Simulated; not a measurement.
**Mo2C: the effect of exx share**

The system is Mo2C.

```
Mo C
1.0
     3.05605    0.00000    0.00000
    -1.52802    2.64662    0.00000
     0.00000    0.00000    4.63896
Mo C
2 1
Direct
  0.66667 0.33333 0.75023
  0.33333 0.66667 0.24977
  0.00000 0.00000 0.50000
```

The cell comes from a database or a generator and needn't be the stable form of this composition.

Alike in all runs:

```yaml
Program: an electronic-structure code
Task: single point
Functional: r2SCAN0 form with a typed share of exact exchange
Potentials_or_basis: built-in PAW
Cutoff: "500 eV (not typed: the program's choice for these potentials)"
k_mesh: 6 × 6 × 4
Occupations: fermi-dirac, width 0.05 eV
Spin: no spin polarisation
Share_of_exact_exchange: 0.5
```

Question: One run gave: pressure -16.2 GPa; largest force 0.92 eV/Å. Which exx share did it use?
A. 0.15
B. 0.25
C. 0
D. 0.5
E. 0.35

Answer: D.

| exx share | functional | pressure (GPa) | largest force (eV/Å) |
| --- | --- | --- | --- |
| 0 | r2SCAN0 form with a typed share of exact exchange | -0.4 | 0.07 |
| 0.1 | r2SCAN0 form with a typed share of exact exchange | -3.7 | 0.27 |
| 0.15 | r2SCAN0 form with a typed share of exact exchange | -5.3 | 0.35 |
| 0.25 | r2SCAN0 | -8.5 | 0.51 |
| 0.35 | r2SCAN0 form with a typed share of exact exchange | -11.6 | 0.68 |
| 0.5 | r2SCAN0 form with a typed share of exact exchange | -16.2 | 0.92 |

Caveats: all runs use coarse meshes; the PAW data sets come from PBE, with cores solved anew for the run's functional, which leaves a small shift of forces and pressure; the thresholds are loose for stress (some runs).

Time and hardware: 6 timed runs behind this (inputs of 3 atoms) needed 2.7 s to 3 min of wall time each (median 71 s), on 2 threads of AMD EPYC (Zen 3). For example: r2SCAN0 single point, 76 s. Launch command: `dft run input.yaml --threads 2 --pin off --max-ram 5632MiB --backend cpu --events-out ev --progress --plain --runs-dir out`. The hosts were shared with other jobs. The program was a development build.
